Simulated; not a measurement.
Crystal: CaP2Ru2.

```
CELL_PARAMETERS angstrom
-2.02330 2.02330 4.96367
2.02330 -2.02330 4.96367
2.02330 2.02330 -4.96367
ATOMIC_POSITIONS crystal
Ru 0.25000 0.75000 0.50000
Ru 0.75000 0.25000 0.50000
Ca 0.00000 0.00000 0.00000
P 0.36429 0.36429 0.00000
P 0.63571 0.63571 0.00000
```

The cell is a database's computed one.

| Item | Value |
| --- | --- |
| Program | unnamed code |
| Task | single point |
| Functional | PBE |
| Potentials or basis | built-in PAW |
| Cutoff | 420 eV (not typed: the program's choice for these potentials) |
| k mesh | 9 × 9 × 9 |
| Occupations | fermi-dirac, width 0.05 eV |
| Spin | no spin polarisation |

On this cell: pressure 2.5 GPa; largest force 0.397 eV/Å; band gap on the k mesh none (metal or under the smearing width).

The same run follows on a disturbed copy (atoms moved at random, drawn with an rms of 0.05 Å):

```
Ru Ca P
1.0
    -2.02330    2.02330    4.96367
     2.02330   -2.02330    4.96367
     2.02330    2.02330   -4.96367
Ru Ca P
2 1 2
Direct
  0.26417 0.75825 0.51393
  0.76170 0.25351 0.51170
  0.00976 0.00877 0.00963
  0.36855 0.36645 0.00318
  0.63343 0.63871 0.99338
```

What changes?

The energy (extrapolated to zero smearing) moves by +7.8 meV/atom; pressure 3.3 GPa; largest force 0.893 eV/Å; band gap on the k mesh none (metal or under the smearing width).

Forces on the atoms (eV/Å):
```
Ru  -0.229 -0.578 -0.053
Ru  -0.009 -0.321  0.088
Ca  -0.041 -0.032 -0.089
P    0.146  0.250  0.616
P    0.132  0.680 -0.563
```

Stress tensor (GPa, compression positive):
```
 3.78 -0.02  0.06
-0.02  3.54 -0.73
 0.06 -0.73  2.56
```

Of two timed runs behind this (PBE single point; inputs of 5 atoms), the shorter took 8.6 s of wall time and the longer 65 s, on 2 threads of Intel Xeon at 2.7 GHz. Launch command: `dft run input.yaml --threads 2 --pin off --max-ram 5120MiB --backend cpu --events-out ev --progress --plain --runs-dir out`. The hosts were shared with other jobs. The program was a development build.
